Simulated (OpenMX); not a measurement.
# GaN (Fm-3m) in OpenMX: reference runs

Reference runs on GaN: the cell as given.

Everything below comes from runs of OpenMX 3.8.5. Logs are shortened: lines on timing, memory, paths and dates and some standing lists are left out, and cuts for length are marked.

### 1 Starting point

It takes space group Fm-3m (No. 225, cubic). The conventional cell has a = 4.270 Å, b = 4.270 Å, c = 4.270 Å, α = 90.00°, β = 90.00°, γ = 90.00°. Ga (site symmetry m-3m) has 6 N at 2.14 Å as nearest neighbours. N (site symmetry m-3m) is surrounded by 6 Ga at 2.14 Å.

Measurements of this composition are mostly on another form, of space group No. 186.

### 2 Single point, PBE

Input file GaN.dat:

```
System.CurrrentDirectory             ./
System.Name                          GaN
DATA.PATH                            ./DFT_DATA13
level.of.stdout                      1
level.of.fileout                     0
Species.Number                       2
<Definition.of.Atomic.Species
  Ga  Ga7.0-s3p2d2           Ga_PBE13
  N   N6.0-s2p2d1            N_PBE13
Definition.of.Atomic.Species>

Atoms.Number                         2
Atoms.SpeciesAndCoordinates.Unit     FRAC
<Atoms.SpeciesAndCoordinates
    1  Ga    0.0000000000    0.0000000000    0.0000000000   6.500  6.500
    2  N     0.5000000000    0.5000000000    0.5000000000   2.500  2.500
Atoms.SpeciesAndCoordinates>

Atoms.UnitVectors.Unit               Ang
<Atoms.UnitVectors
     0.0000000000    2.1352350000    2.1352350000
     2.1352350000    0.0000000000    2.1352350000
     2.1352350000    2.1352350000    0.0000000000
Atoms.UnitVectors>

scf.XcType                           GGA-PBE
scf.SpinPolarization                 off
scf.ElectronicTemperature            580.226
scf.energycutoff                     500.0
scf.maxIter                          100
scf.EigenvalueSolver                 band
scf.Kgrid                            11 11 11
scf.Mixing.Type                      rmm-diisk
scf.Init.Mixing.Weight               0.05
scf.Min.Mixing.Weight                0.001
scf.Max.Mixing.Weight                0.3
scf.Mixing.History                   25
scf.Mixing.StartPulay                8
scf.criterion                        1.0e-8
scf.stress.tensor                    on
MD.Type                              nomd
```

Potentials or basis: OpenMX 2013 PBE set, Ga7.0-s3p2d2, N6.0-s2p2d1, grid cutoff 500 Ry.

The run is started by

```sh
openmx GaN.dat -nt 1 > GaN.std
```

GaN.out:

```text
Required cutoff energy (Ryd) for 3D-grids = 500.0000
      Used cutoff energy (Ryd) for 3D-grids = 465.5560, 465.5560, 465.5560
  Num. of grids of a-, b-, and c-axes = 32, 32, 32

  Num.Grid1.    32
  Num.Grid2.    32
  Num.Grid3.    32

  Cell_Volume =    131.390371895759 (Bohr^3)
  GridVol     =      0.004009715939 (Bohr^3)
  Cell vectors (bohr) of the grid cell (gtv)
    gtv_a =  0.000000000000,  0.126094033476,  0.126094033476
    gtv_b =  0.126094033476,  0.000000000000,  0.126094033476
    gtv_c =  0.126094033476,  0.126094033476,  0.000000000000
    |gtv_a| =  0.178323892276
    |gtv_b| =  0.178323892276
    |gtv_c| =  0.178323892276

***********************************************************

***********************************************************
                  SCF history at MD= 1
***********************************************************

   SCF=   1  NormRD=  1.000000000000  Uele= -11.000730290638
   SCF=   2  NormRD=  1.933138470881  Uele= -11.009139020622
   SCF=   3  NormRD=  1.878393504059  Uele= -11.010598372603
   SCF=   4  NormRD=  0.963209544451  Uele= -11.043396268810
   SCF=   5  NormRD=  0.466356603292  Uele= -11.087571024522
   SCF=   6  NormRD=  0.317306248899  Uele= -11.121589437156
   SCF=   7  NormRD=  0.227546944249  Uele= -11.140422063262
   SCF=   8  NormRD=  0.159614194645  Uele= -11.151069801859
   SCF=   9  NormRD=  0.010342937994  Uele= -11.167727338116
   SCF=  10  NormRD=  0.001568998829  Uele= -11.165695112906
   SCF=  11  NormRD=  0.000300667128  Uele= -11.164991606177
   SCF=  12  NormRD=  0.000004962487  Uele= -11.164971492128
   SCF=  13  NormRD=  0.000001682049  Uele= -11.164967637481
   SCF=  14  NormRD=  0.000000246691  Uele= -11.164968626655
   SCF=  15  NormRD=  0.000000150036  Uele= -11.164968680803
   SCF=  16  NormRD=  0.000000003337  Uele= -11.164968765583
   SCF=  17  NormRD=  0.000000000158  Uele= -11.164968763644

***********************************************************
        Total energy (Hartree) at MD = 1
***********************************************************

  Uele.        -11.164968763644

  Ukin.         94.531542559179
  UH0.       -1401.133381462872
  UH1.           0.034635324429
  Una.         -25.424878368348
  Unl.         -62.254752723780
  Uxc0.         -9.352253529446
  Uxc1.         -9.352253529446
  Ucore.      1325.979697972839
  Uhub.          0.000000000000
  Ucs.           0.000000000000
  Uzs.           0.000000000000
  Uzo.           0.000000000000
  Uef.           0.000000000000
  UvdW           0.000000000000
  Utot.        -86.971643757445

  Note:
[... 19 lines left out ...]
  (see also PRB 72, 045121(2005) for the energy contributions)

  Chemical potential (Hartree)      -0.216468485030

***********************************************************
           Eigenvalues (Hartree) of SCF KS-eq.
***********************************************************

   Chemical Potential (Hatree) =  -0.21646848502996
   Number of States            =  18.00000000000009
   Eigenvalues
              Up-spin           Down-spin

   kloop=0
   k1=  -0.45454 k2=  -0.45455 k3=  -0.45454

    1   -0.76114699447386  -0.76114699447386
    2   -0.75878866633485  -0.75878866633485
    3   -0.75878865271345  -0.75878865271345
    4   -0.74870628189539  -0.74870628189539
    5   -0.74628779611419  -0.74628779611419
    6   -0.74628777675129  -0.74628777675129
    7   -0.52489714007171  -0.52489714007171
    8   -0.23622258513732  -0.23622258513732
    9   -0.23622229015302  -0.23622229015302
   10   -0.03225670571473  -0.03225670571473
   11    0.10194599194637   0.10194599194637
   12    0.10949954343447   0.10949954343447
   13    0.10949989097607   0.10949989097607
   14    0.45231883272939   0.45231883272939
   15    0.75005805380154   0.75005805380154
   [... 17 higher levels ...]

   kloop=1
   k1=  -0.45454 k2=  -0.45455 k3=  -0.36363

    1   -0.77402882076913  -0.77402882076913
    2   -0.75874536614914  -0.75874536614914
    3   -0.75749752241449  -0.75749752241449
    4   -0.75115313613708  -0.75115313613708
    5   -0.74613965590629  -0.74613965590629
    6   -0.73331782684180  -0.73331782684180
    7   -0.51021909821622  -0.51021909821622
    8   -0.25771500410363  -0.25771500410363
    9   -0.25137349475984  -0.25137349475984
   10   -0.01422770702019  -0.01422770702019
   11    0.04636939683213   0.04636939683213
   12    0.13720204075988   0.13720204075988
   13    0.14717111976850   0.14717111976850
   14    0.47384624448806   0.47384624448806
   15    0.69611654540696   0.69611654540696
   [... 17 higher levels ...]

   [... 663 further k-points ...]

   kloop=665
   k1=   0.00000 k2=  -0.00000 k3=   0.00000

    1   -0.85725302485649  -0.85725302485649
    2   -0.75392601130651  -0.75392601130651
    3   -0.75383396983103  -0.75383396983103
    4   -0.75383395736406  -0.75383395736406
    5   -0.75080903017518  -0.75080903017518
    6   -0.75080901771684  -0.75080901771684
    7   -0.24609298617972  -0.24609298617972
    8   -0.24598712946478  -0.24598712946478
    9   -0.24598711363494  -0.24598711363494
   10   -0.15308122451349  -0.15308122451349
   11    0.34506169250234   0.34506169250234
   12    0.34506170102954   0.34506170102954
   13    0.34533461342686   0.34533461342686
   14    0.35933283610253   0.35933283610253
   15    0.35967802721062   0.35967802721062
   [... 17 higher levels ...]

***********************************************************
                   Mulliken populations
***********************************************************

  Total spin moment (muB)   0.000000000

                    Up spin      Down spin     Sum           Diff
      1   Ga      6.114649535  6.114649535  12.229299070   0.000000000
      2    N      2.885350465  2.885350465   5.770700930   0.000000000

 Sum of MulP: up   =     9.00000 down          =     9.00000
              total=    18.00000 ideal(neutral)=    18.00000

  Decomposed Mulliken populations

    1   Ga          Up spin      Down spin     Sum           Diff
            multiple
  s           0    0.506341079  0.506341079   1.012682158   0.000000000
   sum over m      0.506341079  0.506341079   1.012682158   0.000000000
  s           1    0.023653658  0.023653658   0.047307316   0.000000000
   sum over m      0.023653658  0.023653658   0.047307316   0.000000000
  s           2   -0.009172151 -0.009172151  -0.018344301   0.000000000
   sum over m     -0.009172151 -0.009172151  -0.018344301   0.000000000
   sum over m+mul  0.520822586  0.520822586   1.041645173   0.000000000
  px          0    0.164165595  0.164165595   0.328331191   0.000000000
  py          0    0.164165258  0.164165258   0.328330516   0.000000000
  pz          0    0.164165171  0.164165171   0.328330342   0.000000000
   sum over m      0.492496024  0.492496024   0.984992049   0.000000000
  px          1    0.010625066  0.010625066   0.021250132   0.000000000
  py          1    0.010625147  0.010625147   0.021250295   0.000000000
  pz          1    0.010625153  0.010625153   0.021250306   0.000000000
   sum over m      0.031875367  0.031875367   0.063750733   0.000000000
   sum over m+mul  0.524371391  0.524371391   1.048742782   0.000000000
  d3z^2-r^2   0    0.996871251  0.996871251   1.993742503   0.000000000
  dx^2-y^2    0    0.996871268  0.996871268   1.993742536   0.000000000
  dxy         0    0.999170784  0.999170784   1.998341569   0.000000000
  dxz         0    0.999170784  0.999170784   1.998341569   0.000000000
  dyz         0    0.999170781  0.999170781   1.998341563   0.000000000
   sum over m      4.991254869  4.991254869   9.982509739   0.000000000
  d3z^2-r^2   1    0.064776869  0.064776869   0.129553738   0.000000000
  dx^2-y^2    1    0.064777351  0.064777351   0.129554702   0.000000000
  dxy         1   -0.017117850 -0.017117850  -0.034235700   0.000000000
  dxz         1   -0.017117849 -0.017117849  -0.034235698   0.000000000
  dyz         1   -0.017117833 -0.017117833  -0.034235665   0.000000000
   sum over m      0.078200688  0.078200688   0.156401376   0.000000000
   sum over m+mul  5.069455558  5.069455558  10.138911115   0.000000000

    2    N          Up spin      Down spin     Sum           Diff
            multiple
  s           0    0.840887089  0.840887089   1.681774179   0.000000000
   sum over m      0.840887089  0.840887089   1.681774179   0.000000000
  s           1    0.008824253  0.008824253   0.017648506   0.000000000
   sum over m      0.008824253  0.008824253   0.017648506   0.000000000
   sum over m+mul  0.849711342  0.849711342   1.699422685   0.000000000
  px          0    0.683386289  0.683386289   1.366772578   0.000000000
  py          0    0.683386433  0.683386433   1.366772866   0.000000000
  pz          0    0.683386443  0.683386443   1.366772887   0.000000000
   sum over m      2.050159165  2.050159165   4.100318330   0.000000000
  px          1   -0.009049669 -0.009049669  -0.018099339   0.000000000
  py          1   -0.009049659 -0.009049659  -0.018099318   0.000000000
  pz          1   -0.009049657 -0.009049657  -0.018099313   0.000000000
   sum over m     -0.027148985 -0.027148985  -0.054297970   0.000000000
   sum over m+mul  2.023010180  2.023010180   4.046020360   0.000000000
  d3z^2-r^2   0    0.003922469  0.003922469   0.007844938   0.000000000
  dx^2-y^2    0    0.003922468  0.003922468   0.007844936   0.000000000
  dxy         0    0.001594666  0.001594666   0.003189332   0.000000000
  dxz         0    0.001594667  0.001594667   0.003189333   0.000000000
  dyz         0    0.001594674  0.001594674   0.003189347   0.000000000
   sum over m      0.012628943  0.012628943   0.025257886   0.000000000
   sum over m+mul  0.012628943  0.012628943   0.025257886   0.000000000

***********************************************************
       xyz-coordinates (Ang) and forces (Hartree/Bohr)
***********************************************************

<coordinates.forces
  2
    1    Ga     0.00000   0.00000   0.00000   0.000000000396 -0.000000000000  0.000000000000
    2     N     2.13524   2.13524   2.13524  -0.000000000395  0.000000000000  0.000000000000
coordinates.forces>

***********************************************************
       Fractional coordinates of the final structure
***********************************************************

     1     Ga     0.00000000000000   0.00000000000000   0.00000000000000
     2      N     0.50000000000000   0.50000000000000   0.50000000000000
```

Wall time 3.5 min (1 thread of AMD EPYC 7R43 (Zen 3), shared host); peak memory 0.75 GiB.

What came out:

| Property | Result |
| --- | --- |
| Free energy | -2366.6191 eV |
| Pressure | 4.7 GPa |
| Band gap on the k mesh | 0.48 eV, indirect (least direct gap 2.53 eV) |
| Mulliken charges | Ga +0.77; N -0.77 e |

Caveat: Mulliken charges move with the basis; an odd mesh through Γ misses points on the zone boundary, where band edges often lie; the basis of atomic orbitals isn't converged, which shifts pressures, moduli and gaps.
